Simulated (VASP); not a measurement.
# AlP (F-43m) in VASP: further runs

Runs on AlP. Level: PBE. Tasks: G0W0 quasiparticle levels.

Everything below comes from runs of VASP 6.6.1. Logs are shortened: lines on timing, memory, paths and dates and some standing lists are left out, and cuts for length are marked.

**1. The structure**

The structure is cubic, space group F-43m (No. 216). The conventional cell has a = 5.451 Å, b = 5.451 Å, c = 5.451 Å, α = 90.00°, β = 90.00°, γ = 90.00°. P (site symmetry -43m) is surrounded by 4 Al at 2.36 Å. Around Al (site symmetry -43m) lie 4 P at 2.36 Å.

**2. G0W0 quasiparticle levels, PBE**

POSCAR

```
AlP
1.0
    0.0000000000      2.7255000000      2.7255000000
    2.7255000000      0.0000000000      2.7255000000
    2.7255000000      2.7255000000      0.0000000000
P Al
1 1
Direct
    0.7500000000      0.7500000000      0.7500000000
    0.0000000000      0.0000000000      0.0000000000
```

INCAR.step1

```
PREC = Accurate
ENCUT = 450
EDIFF = 1E-8
ISMEAR = 0
SIGMA = 0.01
LREAL = False
LASPH = True
NELM = 60
ALGO = Normal
LWAVE = True
LCHARG = False
GGA = PE
```

INCAR.step2

```
PREC = Accurate
ENCUT = 450
EDIFF = 1E-8
ISMEAR = 0
SIGMA = 0.01
LREAL = False
LASPH = True
NELM = 1
ALGO = Exact
LWAVE = True
LCHARG = False
GGA = PE
NBANDS = 28
LOPTICS = True
ISTART = 1
```

INCAR.step3

```
PREC = Accurate
ENCUT = 450
EDIFF = 1E-8
ISMEAR = 0
SIGMA = 0.01
LREAL = False
LASPH = True
ALGO = EVGW0
LWAVE = False
LCHARG = False
GGA = PE
NELMGW = 1
NBANDS = 28
ENCUTGW = 75
NOMEGA = 48
PRECFOCK = Fast
ISTART = 1
NBANDSGW = 12
```

KPOINTS

```
Automatic mesh
0
Gamma
  3 3 3
```

Potentials or basis: VASP PAW PBE potentials, release 64 (P_GW, Al_GW).

Run with:

```
$ cat potpaw_PBE.64/P_GW/POTCAR potpaw_PBE.64/Al_GW/POTCAR > POTCAR
$ cp INCAR.step1 INCAR
$ mpirun -np 1 vasp_std > vasp.out
$ cp INCAR.step2 INCAR
$ mpirun -np 1 vasp_std > vasp.out
$ cp INCAR.step3 INCAR
$ mpirun -np 1 vasp_std > vasp.out
```

OUTCAR:

```text
PREC = Accurate
   ENCUT = 450
   EDIFF = 1E-8
   ISMEAR = 0
   LREAL = False
   LASPH = True
   GGA = PE
   NELMGW = 1
   ENCUTGW = 75
   PRECFOCK = Fast
   ISTART = 1

 Found      4 irreducible k-points:

 Following reciprocal coordinates:
            Coordinates               Weight
  0.000000  0.000000  0.000000      1.000000
  0.333333  0.000000  0.000000      8.000000
  0.333333  0.333333  0.000000      6.000000
 -0.333333  0.333333  0.000000     12.000000
   k-points           NKPTS =      4   k-points in BZ     NKDIM =     27   number of bands    NBANDS=     28
   number of dos      NEDOS =    301   number of ions     NIONS =      2
   total plane-waves  NPLWV =  21952
   dimension x,y,z NGX =    28 NGY =   28 NGZ =   28
   dimension x,y,z NGXF=    56 NGYF=   56 NGZF=   56
   ions per type =               1   1
   NGX,Y,Z   is equivalent  to a cutoff of  12.08, 12.08, 12.08 a.u.
   NGXF,Y,Z  is equivalent  to a cutoff of  24.15, 24.15, 24.15 a.u.
 SYSTEM =  unknown system
   PREC   = accura    normal or accurate (medium, high low for compatibility)
   ISTART =      1    job   : 0-new  1-cont  2-samecut
   ICHARG =      0    charge: 1-file 2-atom 10-const
   ISPIN  =      1    spin polarized calculation?
   LNONCOLLINEAR =      F non collinear calculations
   LSORBIT =      F    spin-orbit coupling
   LASPH  =      T    aspherical Exc in radial PAW
   ENCUT  =  450.0 eV  33.07 Ry    5.75 a.u.   6.67  6.67  6.67*2*pi/ulx,y,z
   NELM   =     60;   NELMIN=  2; NELMDL=  0     # of ELM steps
   EDIFF  = 0.1E-07   stopping-criterion for ELM
   LREAL  =      F    real-space projection
   EDIFFG = 0.1E-06   stopping-criterion for IOM
   NSW    =      0    number of steps for IOM
   IBRION =     -1    ionic relax: 0-MD 1-quasi-New 2-CG
   NFREE  =      0    steps in history (QN), initial steepest desc. (CG)
   ISIF   =      0    stress and relaxation
   ISYM   =      3    0-nonsym 1-usesym 2-fastsym
   POTIM  = 0.5000    time-step for ionic-motion
   TEBEG  =    0.0;   TEEND  =   0.0 temperature during run
   PSTRESS=    0.0 pullay stress
   NELECT =       8.0000    total number of electrons
   NUPDOWN=      -1.0000    fix difference up-down
   EMIN   =  10.00;   EMAX   =-10.00  energy-range for DOS
   EFERMI =   0.00;   METHOD = LEGACY
   ISMEAR =     0;   SIGMA  =   0.01  broadening in eV -4-tet -1-fermi 0-gaus
   EFERMI_NEDOS =   21; number of points for ismear=-14 and -15
   IALGO  =     38    algorithm
   IMIX   =      4    mixing-type and parameters
     AMIX     =   0.40;   BMIX     =  1.00
     AMIX_MAG =   1.60;   BMIX_MAG =  1.00
  volume/ion in A,a.u.               =      20.25       136.63
  Fermi-wavevector in a.u.,A,eV,Ry     =   0.953488  1.801831 12.369596  0.909140
  Thomas-Fermi vector in A             =   2.082148
   LORBIT       =      0    0 simple, 1 ext, 2 COOP (PROOUT), +10 PAW based schemes
   GGA     = PE    functional components
   LHFCALC =     T    Hartree Fock is set to
   PRECFOCK=fast      Normal, Fast or Accurate (Low or Medium for compatibility)
   ENCUT4O =  -1.0   cutoff for four orbital integrals eV
   NKREDX  =     1    reduce k-point grid by
   NKREDY  =     1    reduce k-point grid by
   NKREDZ  =     1    reduce k-point grid by
   AEXX    =    1.0000 exact exchange contribution
   HFSCREEN=    0.0000 screening length (either q_TF or 0.3 A-1)
   HFSCREENC=   0.0000 screening length for correlation (either q_TF or 0.3 A-1)
   ENCUTFOCK=  -1.0 apply spherical cutoff to Coloumb kernel
   IVDW    =     0    specifies the selected vdW correction
   LEPSILON=     F    determine dielectric tensor
   LRPA    =     F    only Hartree local field effects (RPA)
   LRPAFORCE           =     F    calculate RPA forces
   ENCUTGW             =  75.0    cutoff for response function in eV
   ENCUTGWSOFT         =  60.0    soft cutoff for Coulomb kernel in GW response function in eV
   ENCUTLF             =  -1.0    cutoff for local field effects
   NELMGW              =     1    number of iterations in solving QP/BSE equation
   NELMHF              =     1    number of iterations in the inner HF iteration
   NKREDLFX            =     1    NKREDLFY  =   1   NKREDLFZ  =   1
 non-spin polarized calculation
 Gauss-broadening in eV      SIGMA  =   0.01
  energy-cutoff  :      450.00
  volume of cell :       40.49
 maximum number of plane-waves:       893
 NGX is ok and might be reduce to    28
  NGX = 16; NGY = 16; NGZ = 16
   NGX = 13   NGY = 13   NGZ = 13
 maximum number of plane-waves:        64
 NGX is ok and might be reduce to    14

 QP shifts <psi_nk| G(iteration)W_0 |psi_nk>: iteration 1
 for sc-GW calculations column KS-energies equals QP-energies in previous step
 and V_xc(KS)=  KS-energies - (<T + V_ion + V_H > + <T+V_H+V_ion>^1  + <V_x>^1)

 k-point   1 :       0.0000    0.0000    0.0000
  band No.  KS-energies  QP-energies   sigma(KS)   V_xc(KS)     V^pw_x(r,r')   Z            occupation Imag(sigma)

      1      -7.5325      -7.7881     -11.4045     -11.0661     -18.3884       0.7554       2.0000       1.4328
      2       4.0186       3.8903     -12.1537     -11.9873     -14.4720       0.7714       2.0000       0.0861
      3       4.0186       3.8903     -12.1537     -11.9873     -14.4720       0.7714       2.0000       0.0861
      4       4.0186       3.8903     -12.1537     -11.9873     -14.4720       0.7714       2.0000       0.0861
      5       7.3455       8.0442      -9.2243     -10.1275      -5.2000       0.7736       0.0000      -0.0962
      6       8.5126       9.2497      -8.6794      -9.6479      -4.7204       0.7610       0.0000      -0.1008
      7       8.5126       9.2497      -8.6794      -9.6479      -4.7204       0.7610       0.0000      -0.1008
      8       8.5126       9.2497      -8.6794      -9.6479      -4.7204       0.7610       0.0000      -0.1008
      9      12.7747      13.7302      -8.6920      -9.9378      -4.1382       0.7670       0.0000      -0.1814
     10      12.7747      13.7302      -8.6920      -9.9378      -4.1382       0.7670       0.0000      -0.1814
     11      14.2953      14.6353      -7.2954      -7.7231      -2.1975       0.7952       0.0000      -0.4193
     12      16.2347      16.6605      -7.4253      -7.9861      -2.0547       0.7593       0.0000      -0.6069

 k-point   2 :       0.3333    0.0000    0.0000
  band No.  KS-energies  QP-energies   sigma(KS)   V_xc(KS)     V^pw_x(r,r')   Z            occupation Imag(sigma)

      1      -6.4231      -6.5631     -11.6493     -11.4445     -18.3317       0.6833       2.0000       1.1001
      2      -0.3697      -0.7575     -10.9951     -10.4656     -14.3445       0.7323       2.0000       0.2007
      3       3.3930       3.2055     -11.9524     -11.7084     -14.3647       0.7682       2.0000       0.0869
      4       3.3930       3.2055     -11.9524     -11.7084     -14.3647       0.7682       2.0000       0.0869
      5       7.0417       7.7073      -8.7908      -9.6493      -4.9779       0.7753       0.0000      -0.0855
      6       8.9975       9.7054      -8.5199      -9.4455      -4.4446       0.7647       0.0000      -0.1126
      7       8.9975       9.7054      -8.5199      -9.4455      -4.4446       0.7647       0.0000      -0.1126
      8      11.9581      12.5011      -8.7809      -9.5116      -3.9971       0.7432       0.0000      -0.2372
      9      13.0822      13.8996      -8.6506      -9.7322      -3.9048       0.7558       0.0000      -0.2634
     10      13.0822      13.8996      -8.6506      -9.7322      -3.9048       0.7558       0.0000      -0.2634
     11      14.3335      14.7739      -7.7388      -8.3012      -2.6728       0.7831       0.0000      -0.4016
     12      19.3092      19.9922      -8.2269      -9.1573      -2.4778       0.7341       0.0000      -0.7528

 k-point   3 :       0.3333    0.3333    0.0000
  band No.  KS-energies  QP-energies   sigma(KS)   V_xc(KS)     V^pw_x(r,r')   Z            occupation Imag(sigma)

      1      -6.0259      -6.1643     -11.7804     -11.5766     -18.3027       0.6789       2.0000       0.9936
      2      -0.0355      -0.3610     -11.3482     -10.9059     -14.6450       0.7360       2.0000       0.1888
      3       2.2577       1.9626     -11.5271     -11.1367     -14.1656       0.7559       2.0000       0.1029
      4       2.2577       1.9626     -11.5271     -11.1367     -14.1656       0.7559       2.0000       0.1029
      5       6.1650       6.6111      -8.0332      -8.6047      -4.3766       0.7807       0.0000      -0.0807
      6       7.1497       7.7099      -8.2411      -8.9580      -4.4708       0.7813       0.0000      -0.0854
      7      12.4416      13.3052      -9.2527     -10.4213      -4.4706       0.7389       0.0000      -0.2468
      8      12.4416      13.3052      -9.2527     -10.4213      -4.4706       0.7389       0.0000      -0.2468
      9      13.6936      14.5450      -9.5197     -10.6444      -4.5671       0.7570       0.0000      -0.3072
     10      14.8508      15.8128      -8.8185     -10.1043      -3.8651       0.7482       0.0000      -0.3551
     11      18.3876      19.2621      -8.7776      -9.9633      -2.9702       0.7376       0.0000      -0.7739
     12      18.3876      19.2621      -8.7776      -9.9633      -2.9702       0.7376       0.0000      -0.7739

 k-point   4 :      -0.3333    0.3333    0.0000
  band No.  KS-energies  QP-energies   sigma(KS)   V_xc(KS)     V^pw_x(r,r')   Z            occupation Imag(sigma)

      1      -5.3117      -5.4190     -12.2138     -12.0561     -18.5217       0.6802       2.0000       0.8710
      2      -0.9402      -1.3448     -10.9722     -10.4171     -14.5550       0.7289       2.0000       0.2256
      3       0.4339       0.0258     -10.7050     -10.1583     -13.5865       0.7466       2.0000       0.1499
      4       2.5228       2.2542     -11.6301     -11.2765     -14.1946       0.7596       2.0000       0.0979
      5       6.7839       7.2842      -8.1434      -8.7830      -4.3897       0.7822       0.0000      -0.0848
      6      10.4000      11.1415      -9.0905     -10.0455      -4.9274       0.7765       0.0000      -0.1490
      7      11.5511      12.3178      -8.8029      -9.8324      -4.1493       0.7448       0.0000      -0.2146
      8      11.8214      12.7093      -9.4679     -10.6622      -5.0235       0.7435       0.0000      -0.1904
      9      12.9114      13.7516      -8.6994      -9.8046      -4.0419       0.7602       0.0000      -0.2468
     10      12.9183      13.5365      -8.5006      -9.3301      -3.2712       0.7452       0.0000      -0.3263
     11      19.2473      19.8803      -7.8926      -8.7317      -2.4092       0.7544       0.0000      -0.7358
     12      19.7016      20.2810      -7.9583      -8.7127      -2.3057       0.7680       0.0000      -0.8418
```

Wall time 17 s (1 thread of Intel Xeon Platinum 8259CL at 2.50GHz (Skylake/Cascade Lake), shared host); peak memory 0.24 GiB.

These settings aren't checked as converged: the numbers below hold their error.

Results:

- Band gap on the k mesh, mean-field level: 2.15 eV, indirect (least direct gap 3.33 eV)
- Quasiparticle gap: 2.72 eV
- Least direct quasiparticle gap: 4.15 eV

Caveat: the k mesh is coarse (spacing up to 0.67 Å⁻¹), so the values aren't converged; bands, screening cutoff and mesh are small and nothing is extrapolated, so the quasiparticle values aren't converged; an odd mesh through Γ misses points on the zone boundary, where band edges often lie.

(Part 1 of 2 ends here.)
